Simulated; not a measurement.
A first try at a projected density of states of TePd, space group P6_3/mmc, using the program, Python API.

The script, `pdos.py`:
```python
"""Projected density of states of TePd."""

from collections import Counter
import json

import dft
import numpy as np

tepd = (
    dft.Lattice.of((4.1521, 0.0, 0.0), (-2.07605, 3.595824, 0.0), (0.0, 0.0, 5.6719))
    .atom("Te", (1 / 3, 2 / 3, 0.25))
    .atom("Te", (2 / 3, 1 / 3, 0.75))
    .atom("Pd", (0.0, 0.0, 0.0))
    .atom("Pd", (0.0, 0.0, 0.5))
)

job = (
    tepd.calculation()
    .functional("pbesol")
    .basis(470)
    .kpoints(6, 6, 4)
    .occupations(dft.OccupationsMethod.COLD)
    .scf(tolerance=1e-07)
    .scf(extra_bands=14)
    .density_of_states(projected=True, energy_step=0.05)
)
done = job.run(outdir="tmp", events_out="events.ndjson")
summary = done.report
with open("events.ndjson") as stream:
    kinds = Counter(json.loads(line)["event"] for line in stream)
print("events:", {kind: kinds[kind] for kind in ("scf_iter", "scf_done", "notice", "finished")})

dos = done.density_of_states()
energy = np.asarray(dos.energies_ev) - dos.fermi_ev
curves = {}
for site in done.projected_density_of_states().sites:
    for shell in site.shells:
        weight = sum(np.sum(curve.g_bin_mean_per_ev, axis=0) for curve in shell.curves)
        name = f"{site.species} {shell.label}"
        curves[name] = curves.get(name, 0) + weight

print("E-EF   " + " ".join(f"{name:>8s}" for name in curves))
for e in np.arange(-8, 6 + 0.1, 1.0):
    print(f"{e:5.1f}  " + " ".join(f"{np.interp(e, energy, g):8.3f}" for g in curves.values()))
```

```console
$ python pdos.py
Traceback (most recent call last):
  File "pdos.py", line 27, in <module>
    done = job.run(outdir="tmp", events_out="events.ndjson")
TypeError: Calculation.run() got an unexpected keyword argument 'outdir'
```

Find the fault and give the corrected script.

The fault: run() has no such keyword. The correction:

```diff
--- before
+++ after
@@ -26,3 +26,3 @@
 )
-done = job.run(outdir="tmp", events_out="events.ndjson")
+done = job.run(events_out="events.ndjson")
 summary = done.report
```

The mended script runs so:

```console
$ python pdos.py
events: {'scf_iter': 8, 'scf_done': 1, 'notice': 2, 'finished': 1}
E-EF      Te 5S    Te 5P    Te 4D    Pd 4S    Pd 4P    Pd 4D
 -8.0     0.000    0.000    0.000    0.000    0.000    0.000
 -7.0     0.000    0.000    0.000    0.000    0.000    0.000
 -6.0     0.029    2.713    0.000    0.034    0.011    0.843
 -5.0     0.035    2.841    0.002    0.014    0.012    3.635
 -4.0     0.042    1.748    0.001    0.002    0.012    3.184
 -3.0     0.014    0.137    0.003    0.001    0.001    6.780
 -2.0     0.058    0.508    0.000    0.002    0.002    2.009
 -1.0     0.118    1.076    0.000    0.001    0.003    1.372
  0.0     0.040    0.534    0.000    0.000    0.001    0.294
  1.0     0.042    1.705    0.000    0.000    0.002    0.714
  2.0     0.000    0.088    0.000    0.000    0.000    0.030
  3.0     0.001    0.006    0.000    0.000    0.000    0.003
  4.0     0.003    0.176    0.000    0.001    0.000    0.055
  5.0     0.001    0.018    0.000    0.000    0.000    0.005
  6.0     0.002    0.069    0.000    0.000    0.000    0.026
```

Caveats:
- For a metal this k-point mesh is coarse: on a finer one energies can move by several to tens of meV an atom and pressures by half a GPa or more, differences at one mesh by less.
- The starting cell is as deposited in a crystallographic database; the results hold for this polymorph, which needn't be the stable one.
- Curves are summed over the cell's atoms. Only shells that the potentials hold have channels, so projections don't add up to the total, least of all where a shell is missing (p of most metals); heights and places of peaks move with the mesh.
- The density of states is complete only as far up as bands were computed.
- Finished in 7.1 s on 1 thread of Arm Neoverse V1, on a shared host, peak memory 0.45 GiB.

(Lines on the test bed's own set-up are left out of the output.)
